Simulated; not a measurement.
# A family in space group P4/mmm

Level of theory: DFT, PBE, all-electron LAPW, scalar-relativistic.

All cells have space group P4/mmm and are held fixed (conventional cell and sites). Prototypes and MP cells are computed structures that needn't be known or stable phases of these compounds. Gaps are the smallest over the k mesh and a high-symmetry path; Bader charges come from PAW runs of the same cells. Open d or f shells run without spin or U come out metallic where the real compound may not be. Semilocal functionals give too small gaps and can close them; gaps under 0.4 eV may also close off the mesh. Rows with a moment start ferromagnetic; other orders may lie lower, and can open a gap.

SrFeO2: a = 3.99 Å, b = 3.99 Å, c = 3.47 Å; Sr 1d (0.500 0.500 0.500), Fe 1a (0.000 0.000 0.000), O 2f (0.500 0.000 0.000); 8×8×10 mesh, smearing 0.08 eV, COD 4124111, reported
CaCuO2: a = 3.90 Å, b = 3.90 Å, c = 3.21 Å; Ca 1d (0.500 0.500 0.500), Cu 1a (0.000 0.000 0.000), O 2f (0.000 0.500 0.000); 9×9×10 mesh, smearing 0.08 eV, COD 1525980, maybe computed
CaFeO2: a = 3.89 Å, b = 3.89 Å, c = 3.35 Å; Ca 1d (0.500 0.500 0.500), Fe 1a (0.000 0.000 0.000), O 2f (0.500 0.000 0.000); 9×9×10 mesh, smearing 0.03 eV, COD 4124115, reported

```json
{"compound": "SrFeO2", "P (GPa)": "-3.6", "gap (eV)": "none", "cell moment (μB)": "3.3", "Bader charges (e)": "Sr +1.52, Fe +1.03, O -1.28"}
{"compound": "CaFeO2", "P (GPa)": "-5.5", "gap (eV)": "none", "cell moment (μB)": "3.2", "Bader charges (e)": "Ca +1.53, Fe +1.04, O -1.28"}
```

Problem. Predict the row of CaCuO2 (no spin polarisation).

Solution. P (GPa): -1.8, gap (eV): none, Bader charges (e): Ca +1.55, Cu +0.89, O -1.22.

Time and hardware: 6 timed runs behind this (inputs of 4 atoms) took 21 s to 3.7 min of wall time each (median 49 s), on one thread (processor not recorded). The program was a development build.
